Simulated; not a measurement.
NbTe2:

```
Te Nb
1.0
     3.72046    0.00000    0.00000
    -1.86023    3.22202    0.00000
     0.00000    0.00000    7.14827
Te Nb
2 1
Direct
  0.33333 0.66667 0.25437
  0.66667 0.33333 0.74563
  0.00000 0.00000 0.00000
```

Measurements of this composition are mostly on another form, of space group No. 12.

Base run:

```yaml
Program: an electronic-structure code
Functional: PBEsol
Potentials_or_basis: built-in PAW
Cutoff: "420 eV (not typed: the program's choice for these potentials)"
k_mesh: 8 × 8 × 4
Occupations: fermi-dirac, width 0.05 eV
Spin: no spin polarisation
Hubbard_terms: Nb d U = 5 eV
```

Its results: band gap on the k mesh none (metal or under the smearing width); pressure -2.1 GPa; largest force 0.107 eV/Å.

After a change of settings the same cell gave: band gap on the k mesh none (metal or under the smearing width); pressure -0.9 GPa; largest force 0.068 eV/Å. Which change was it?
A. hubbard terms from Nb d U = 5 eV to Nb d U = 6 eV
B. hubbard terms from Nb d U = 5 eV to none; hubbard projectors from ortho-atomic (the default) to none
C. hubbard terms from Nb d U = 5 eV to Nb d U = 4 eV

A.

Caveats: spin-orbit coupling is left out, which moves the levels of the heavy elements; this functional lacks dispersion, which binds the layers, so the pressure and a relaxed spacing across them are unreliable; U without spin polarisation on a metal has little footing; the PAW data sets come from PBE, with cores solved anew for the run's functional, which leaves a small shift of forces and pressure; the U is typed as a test and isn't derived for this compound.

Wall-clock times with 3 atoms in the input: PBEsol band structure, 14 s; PBEsol+U band structure (7 runs), 13 to 19 s each. They ran on 2 threads of Intel Xeon at 2.5 GHz (Skylake/Cascade Lake). Launch command: `dft run input.yaml --threads 2 --pin off --max-ram 5632MiB --backend cpu --events-out ev --progress --plain --runs-dir out`. This isn't a like-for-like benchmark. The hosts were shared with other jobs. The program was a development build.
